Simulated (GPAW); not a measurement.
Crystal: Pt.

```
CELL_PARAMETERS angstrom
0.00000 1.96090 1.96090
1.96090 0.00000 1.96090
1.96090 1.96090 0.00000
ATOMIC_POSITIONS crystal
Pt 0.00000 0.00000 0.00000
```

```yaml
Program: GPAW 26.7.0
Task: relaxation of cell and atoms
Functional: PBEsol
Dispersion: D4
Potentials_or_basis: PAW data sets generated in the run's folder for this functional
Cutoff: 600 eV
Basis: pw
k_mesh: 12 × 12 × 12
Occupations: fermi-dirac, width 0.05 eV
Spin: no spin polarisation
```

At the start: pressure -5.2 GPa; volume 15.08 Å³/atom.

Task: How do energy, volume and symmetry change on relaxing?

Result: Over 3 steps the energy falls by 4.6 meV/atom and the volume is 14.81 Å³/atom (-1.8 %); space group Fm-3m (No. 225, to 0.05 Å).

The path:
```csv
step,energy change (eV),largest force (eV/Å),pressure (GPa),volume (Å³)
1,0.0000,0.0000,-5.23,15.08
2,-0.0045,0.0000,0.82,14.76
3,-0.0046,0.0000,-0.03,14.81
```

Final structure:
```
Pt
1.0
     0.00000    1.94898    1.94898
     1.94898    0.00000    1.94898
     1.94898    1.94898    0.00000
Pt
1
Direct
  0.00000 0.00000 0.00000
```

Caveat: the real-space grid changes only in steps as the cell moves; pairwise dispersion overbinds metals, which lowers pressure and volume.

Time and hardware: the PBEsol+D4 cell relaxation behind this took 29 s on one thread of Arm Neoverse V2. The host was shared with other jobs.
